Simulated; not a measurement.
**NaMoO2: magnetic states**

One table from this session's results is given with a row withheld; the runs are named, their logs left out.

Method: DFT PBE+U, scalar-relativistic, plane waves, PAW.

2 further runs of the same task are left out: 2 that didn't finish.

## The structure to begin with

Symmetry: R-3m, No. 166, trigonal system. Conventional cell: a = 3.234 Å, b = 3.234 Å, c = 15.658 Å, α = 90.00°, β = 90.00°, γ = 120.00°. Na (site symmetry -3m) has 6 O at 2.42 Å as nearest neighbours. Mo (site symmetry -3m) is surrounded by 6 O at 2.15 Å. Around O (site symmetry 3m) lie 3 Mo at 2.15 Å and 3 Na at 2.42 Å.

Coordinates:

```cif
data_structure
_symmetry_space_group_name_H-M 'P 1'
_symmetry_Int_Tables_number 1
_cell_length_a 5.5432
_cell_length_b 5.5432
_cell_length_c 5.5432
_cell_angle_alpha 33.916
_cell_angle_beta 33.916
_cell_angle_gamma 33.916
_cell_volume 47.26
loop_
_atom_site_label
_atom_site_type_symbol
_atom_site_fract_x
_atom_site_fract_y
_atom_site_fract_z
_atom_site_occupancy
Na1 Na 0.50000 0.50000 0.50000 1
Mo1 Mo 0.00000 0.00000 0.00000 1
O1 O 0.26510 0.26510 0.26510 1
O2 O 0.73490 0.73490 0.73490 1
```

Source of the structure: the Materials Project (structure only). It is taken as it stands there.

Set-up of the first run:

File input.yaml:

```yaml
crystal:
  lattice:
    - [1.616775398, 0.9334457113, 5.2193168099]
    - [-1.616775398, 0.9334457113, 5.2193168099]
    - [0.0, -1.8668914225, 5.2193168099]
  atoms:
    - { symbol: Na, position: [0.5, 0.5, 0.5] }
    - { symbol: Mo, position: [0.0, 0.0, 0.0], spin: 1.0 }
    - { symbol: O, position: [0.26510395, 0.26510395, 0.26510395] }
    - { symbol: O, position: [0.73489605, 0.73489605, 0.73489605] }
basis:
  ecutwfc: 420
kpoints:
  mp_grid: { grid: [6, 6, 6] }
hamiltonian:
  xc: pbe
  hubbard: { sites: [{ species: Mo, l: d, u_eff: 4.38 }] }
scf:
  occupations: { method: gaussian, width: 0.1 }
output:
  forces: true
  stress: true
  eigenvalues: true
  populations: true
magnetization:
  spin_polarized: true
```

The run is started by

```bash
dft run input.yaml --threads 1 --pin off --max-ram 2560MiB --backend cpu --events-out ev --progress --plain --runs-dir out
```

Steps of the session up to this table: Quick check of gap, pressure and forces; The base run, for reference; Start: no spin polarisation; Magnetic start: ferromagnetic; Magnetic start: large parallel starting moments; Start: antiferromagnetic, doubled cell, propagation vector (0, 0, 1/2); Start: antiferromagnetic, doubled cell, propagation vector (0, 1/2, 1/2); Magnetic start: antiferromagnetic, doubled cell, propagation vector (1/2, 1/2, 1/2); Magnetic start: small parallel starting moments.

One of the session's tables, all rows but one given; the rest of the session is left out.

It belongs to the step «The magnetic starts in order of energy». 

```
                                                              start  energy above the lowest (meV/atom)  gap on the mesh (eV)  pressure (GPa)
  antiferromagnetic, doubled cell, propagation vector (0, 1/2, 1/2)                                0.00                  2.91             5.6
    antiferromagnetic, doubled cell, propagation vector (0, 0, 1/2)                                0.03                  2.95             5.6
antiferromagnetic, doubled cell, propagation vector (1/2, 1/2, 1/2)                                   ?                     ?               ?
                                                      ferromagnetic                                16.6                  2.68             6.7
                                    large parallel starting moments                                16.6                  2.68             6.7
                                    small parallel starting moments                                16.6                  2.68             6.7
                                                            no spin                                 625                 metal            -2.0
```

**Question.** Estimate the row for antiferromagnetic, doubled cell, propagation vector (1/2, 1/2, 1/2).

The run gave: energy above the lowest (meV/atom): 16.3; gap on the mesh (eV): 2.93; pressure (GPa): 6.7. In the column «energy above the lowest (meV/atom)» it lies between antiferromagnetic, doubled cell, propagation vector (0, 0, 1/2) (0.03) and ferromagnetic (16.6).

Limits of these values: Only these starts were tried, so a lower state is not ruled out. Other magnetic orders or occupations could lie lower; they were not searched in full. Warnings in the runs' records: filled band counts differ across k points.

Time and hardware: 9 of the runs behind this (PBE+U single point; inputs of 4 to 8 atoms) needed 7.6 s to 1.8 min of wall time each (median 37 s), on one thread of Arm Neoverse V2. The hosts were shared with other jobs. The program was a development build.
